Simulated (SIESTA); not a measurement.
Runs of SIESTA 5.4.2 on ZrSeS. The cell holds a slab with vacuum, 6 atoms: a = 3.750 Å, b = 3.750 Å, c = 24.232 Å, α = 90.00°, β = 90.00°, γ = 120.00°. 

```csv
task,level,potentials or basis,spin,gap on the mesh (eV),largest force (eV/Å),work function (eV)
single point,PW91,"PseudoDojo 0.4 standard (PBE files), DZP (energy shift 0.003 Ry; two zetas on semicore shells)",off,0.55,(a),-
band structure,PBE,"PseudoDojo 0.4 standard (PBE files), DZP (energy shift 0.003 Ry; two zetas on semicore shells)",off,0.57,0.53,5.47
single point,WC,"PseudoDojo 0.4 standard (PBEsol files), DZP (energy shift 0.003 Ry; two zetas on semicore shells)",off,0.52,0.30,-
single point,BLYP,"PseudoDojo 0.4 standard (PBE files), DZP (energy shift 0.003 Ry; two zetas on semicore shells)",off,0.54,0.70,-
single point,LDA,"PseudoDojo 0.4 standard (LDA files), DZP (energy shift 0.003 Ry; two zetas on semicore shells)",off,(c),0.28,-
single point,PBEsol,"PseudoDojo 0.4 standard (PBEsol files), DZP (energy shift 0.003 Ry; two zetas on semicore shells)",off,0.52,0.29,-
band structure,PBE,"PseudoDojo 0.4 standard (PBE files, fully relativistic), DZP (energy shift 0.003 Ry; two zetas on semicore shells)","non-collinear, zero start, SOC",(b),0.53,5.43
single point,AM05,"PseudoDojo 0.4 standard (PBEsol files), DZP (energy shift 0.003 Ry; two zetas on semicore shells)",off,0.54,0.28,-
```

Alike in all rows: cell as given; k mesh 8 × 8 × 1; smearing fermi-dirac 0.05 eV; grid cutoff 800 Ry; energy shift 0.003 Ry.

Task: Fill in the values left out.

Result: (a) 0.48; (b) 0.46; (c) 0.47.

Caveats: the basis of atomic orbitals isn't converged, which shifts pressures, moduli and gaps; the potentials were made for another functional, which shifts forces and pressure (some runs).

A k mesh can miss the band edges, and rows without SOC leave out spin-orbit coupling on Se, Zr.

Time and hardware: 8 timed runs behind this (inputs of 6 atoms) took 2.1 to 6.6 min of wall time each (median 4.1 min), on one thread of Arm Neoverse N1 or Arm Neoverse V2. Among them: PBE band structure, 2.1 min; LDA single point, 3.8 min; PBEsol single point, 4.1 min; AM05 single point, 4.1 min; BLYP single point, 4.2 min; PBE band structure with spin-orbit coupling, 6.6 min. Launch command of the longest: `siesta ZrSeS.fdf > ZrSeS.out 2>&1`. The times give a sense of scale, and aren't a controlled comparison. The hosts were shared, so the times are rough.
